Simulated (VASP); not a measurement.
TaSe2:

```xyz
6
Lattice="3.4766 0.0000 0.0000 -1.7383 3.0108 0.0000 0.0000 0.0000 13.4184" Properties=species:S:1:pos:R:3 pbc="T T T"
Ta    0.0000    0.0000    3.3546
Ta    0.0000    0.0000   10.0638
Se    0.0000    2.0072    5.0197
Se    1.7383    1.0036   11.7289
Se    1.7383    1.0036    8.3987
Se    0.0000    2.0072    1.6895
```

The cell is a database's computed one.

| Property | Result |
| --- | --- |
| Program | VASP 6.6.1 |
| Task | relaxation of cell and atoms |
| Functional | PBE |
| Dispersion | D3(BJ) |
| Potentials or basis | VASP PAW PBE potentials, release 64 (Ta_pv, Se) |
| Cutoff | 600 eV |
| k mesh | 12 × 12 × 3 |
| Occupations | methfessel-paxton, width 0.1 eV |
| Spin | collinear spin, ferromagnetic start |
| Starting moments | [1.0, 1.0, 0.0, 0.0, 0.0, 0.0] μB |

At the start: pressure -2.2 GPa; volume 23.41 Å³/atom.

**Question.** Where does the relaxation end?

**Answer.** Over 15 steps the energy falls by 24.7 meV/atom and the volume is 20.97 Å³/atom (-10.4 %); space group P6_3/mmc (No. 194, to 0.05 Å); moment 0.00 μB per cell.

Step by step:
```tsv
step	energy change (eV)	largest force (eV/Å)	pressure (GPa)	volume (Å³)
1	0.0000	0.1466	-2.24	140.46
2	-0.0150	0.6345	2.44	133.91
3	-0.0312	0.4241	0.38	136.60
4	-0.0512	0.1299	-0.17	135.40
5	-0.0515	0.0870	-0.25	135.22
6	-0.0726	0.0890	-0.21	133.85
7	-0.1240	0.0994	0.11	129.73
8	-0.1201	0.0522	1.67	121.47
9	-0.1430	0.1552	0.79	126.30
10	-0.1445	0.1382	1.04	124.74
11	-0.1143	0.4590	-2.55	126.13
12	-0.1475	0.0015	0.19	125.06
13	-0.1475	0.0044	0.19	125.06
14	-0.1480	0.0064	0.06	125.45
15	-0.1481	0.0083	-0.05	125.80
```

Final structure:
```
Ta Se
1.0
     3.42833    0.00000    0.00000
    -1.71417    2.96902    0.00000
     0.00000    0.00000   12.35925
Ta Se
2 4
Direct
  0.00000 0.00000 0.25000
  0.00000 0.00000 0.75000
  0.33333 0.66667 0.38586
  0.66667 0.33333 0.88586
  0.66667 0.33333 0.61414
  0.33333 0.66667 0.11414
```

Run time: the PBE+D3(BJ) cell relaxation behind this (6 atoms in its input) needed 24 min of wall time on 2 MPI ranks of Intel Xeon 6975P-C (Granite Rapids). Command: `mpirun -np 2 vasp_std > vasp.out`. The host was shared, so the time is rough.
